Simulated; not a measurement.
A point defect in GaN

Theory: DFT PBE, scalar-relativistic, plane waves, PAW. (420 eV cutoff, 2×2×2 k-mesh, shifted by half a step, Gaussian smearing of 0.01 eV, collinear spin)

Host crystal, relaxed:

```yaml
crystal:
  lattice:
    - [3.21837, 0.00000, 0.00000]
    - [-1.60919, 2.78719, 0.00000]
    - [0.00000, 0.00000, 5.24317]
  atoms:
    - { symbol: Ga, position: [0.66667, 0.33333, 0.49913] }
    - { symbol: Ga, position: [0.33333, 0.66667, 0.99913] }
    - { symbol: N, position: [0.66667, 0.33333, 0.87587] }
    - { symbol: N, position: [0.33333, 0.66667, 0.37587] }
```

Supercell of 36 atoms, rows in host cell vectors: -1 -2 -1; -1 1 -1; 2 1 -1. Atoms relax at the host's cell from a start displaced at random by 0.06 Å near the defect, so other minima may exist. The cell is small, so energies carry finite-size errors of tenths of an eV. The host's Kohn–Sham gap is 1.71 eV. Atoms are taken from and returned to the elements' standard states. Charged cells are corrected for image charges with the computed static dielectric tensor (mean 10.9) and aligned with the host's potential at far atoms (alignment terms reach 0.10 eV). No band-filling term is added, and the Fermi level counts from the host's valence band top.

The defect is a foreign atom on a Ga site at (0.667, 0.333, 0.499) of the host cell.

| charge | E_f at the valence band top (eV) | over the neutral state (eV) | moment (μB) | largest move (Å) | atoms near the site |
| --- | --- | --- | --- | --- | --- |
| 0 | 1.72 | 0.00 | 4.00 | 0.04 | 1 N at 1.96 Å, 2 N at 1.98 Å, 1 N at 2.01 Å |
| -1 | 3.25 | 1.53 | 5.00 | 0.11 | 4 N at 2.06 Å |

Among the charges computed the stable one is 0 at the valence band top, changing to -1 at 1.53 eV. In charge 0 the cell has partly filled bands: a level of the defect may be part filled, the carrier may sit in the host's bands, or levels may cross between the k points, so transitions that involve it are doubtful.

(1) Which element is it? Judge by the nearest distance in charge 0 and covalent radii.
A. Cs
B. Mn
C. Zr
D. Sc
E. Na

Results:

(1) B. The nearest neighbour is N at 1.96 Å, and the summed covalent radii with N are 3.15 Å for Cs, 2.10 Å for Mn, 2.37 Å for Na, 2.41 Å for Sc, 2.46 Å for Zr, so Mn fits best. Bonds can miss such sums by a tenth of an ångström or more.

Cost: 3 runs of about 29 core-minutes in all, on AMD EPYC (Zen 3) (shared hosts).